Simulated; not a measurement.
LaN:

```
CELL_PARAMETERS angstrom
4.45848 0.00000 0.00000
0.00000 4.45848 0.00000
0.00000 0.00000 3.75611
ATOMIC_POSITIONS crystal
La 0.00000 0.50000 0.73851
La 0.50000 0.00000 0.26149
N 0.00000 0.00000 0.00000
N 0.50000 0.50000 0.00000
```

The cell comes from a database or a generator and needn't be the stable form of this composition.

Program: an electronic-structure code. Alike in all runs: task density of states; potentials or basis all-electron LAPW, scalar-relativistic; no spin polarisation; cell as given; k mesh 6 × 6 × 7; cutoff (eV) 232; smearing fermi-dirac 0.05 eV; basis error allowed 0.002 eV/atom.

Task: Order these runs on this cell by their pressure, lowest first.
A. level PBEsol+U; U La f U = 4 eV
B. level PBEsol+U; U La f U = 8 eV
C. level PBEsol

Result: C (-4.1 GPa), A (-1.8 GPa), B (0.2 GPa).

Caveats: spin-orbit coupling is left out, which moves the levels of the heavy elements; an odd mesh through Γ misses points on the zone boundary, where band edges often lie; the density of states is complete only up to the lowest level of the last band computed; U is the effective U less J, on atomic orbitals that reach past the spheres (some runs).

Time and hardware: 3 timed runs behind this (inputs of 4 atoms) took 11 to 14 s of wall time each, on 4 threads of Intel Xeon Platinum 8259CL (Skylake/Cascade Lake). The hosts were shared, so the times are rough. The program was a development build.
